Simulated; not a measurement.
# Lattice dynamics at Γ of CaC2 (Immm)

Perturbation theory with PBEsol in a plane-wave code on the PBEsol cell, ground state and force constants on an 8×8×8 mesh. (Simulation; spin polarisation is off.)

Space group Immm (No. 71), orthorhombic; conventional cell a = 3.733 Å, b = 4.844 Å, c = 5.261 Å, 15.86 Å³ an atom. Ca has 8 C at 2.59–2.70 Å; C has 1 C at 1.26 Å and 4 Ca at 2.59–2.70 Å.

```xyz
3
Lattice="-1.8666 2.4222 2.6304 1.8666 -2.4222 2.6304 1.8666 2.4222 -2.6304" Properties=species:S:1:pos:R:3 pbc="T T T"
Ca    0.0000    0.0000    0.0000
C     1.8666    1.7942    0.0000
C     0.0000    0.6281    2.6304
```

Optical modes without the longitudinal term:

| ω (cm⁻¹) | degeneracy | IR intensity, summed over the level ((D/Å)²/amu) |
| --- | --- | --- |
| 220 | 1 | 0.00 |
| 259 | 1 | 8.44 |
| 264 | 1 | 7.57 |
| 278 | 1 | 9.26 |
| 315 | 1 | 0.00 |
| 1885 | 1 | 0.00 |

All optical modes at Γ are real, from 220 to 1885 cm⁻¹ without the longitudinal term; this says nothing of other wave vectors. The long-range field leaves the highest mode where it is. Of the real levels 3 are infrared active, the strongest at 278 cm⁻¹.

The clamped-ion dielectric constant comes out as 3.58, 4.66 and 3.88 along x, y and z. With the ions relaxed, ε⁰ is 8.5, 10.3 and 9.2 along x, y and z. Born charges, averaged over directions: Ca +2.34, C -1.17 e.

For comparison, on the r2SCAN cell the mean ε∞ is 3.65 with r2SCAN (ground state on 8×8×8; least gap 2.75 eV), 3.86 with PBE (ground state on 8×8×8; least gap 2.38 eV).

Cost: 8 timed runs behind this took 2.3 s to 1.7 min of wall time each (median 12 s), on 2 threads of Arm Neoverse V2. Among them: PBE band structure (3 atoms), 2.3 s; r2SCAN single point (3 atoms), 4.5 s; PBE relaxation (3 atoms), 6.2 s; PBEsol relaxation (3 atoms), 11 s; r2SCAN relaxation (3 atoms), 14 s; PBEsol phonon run, 68 s. Each time covers all that its run computed. The hosts were shared with other jobs. The program was a development build.
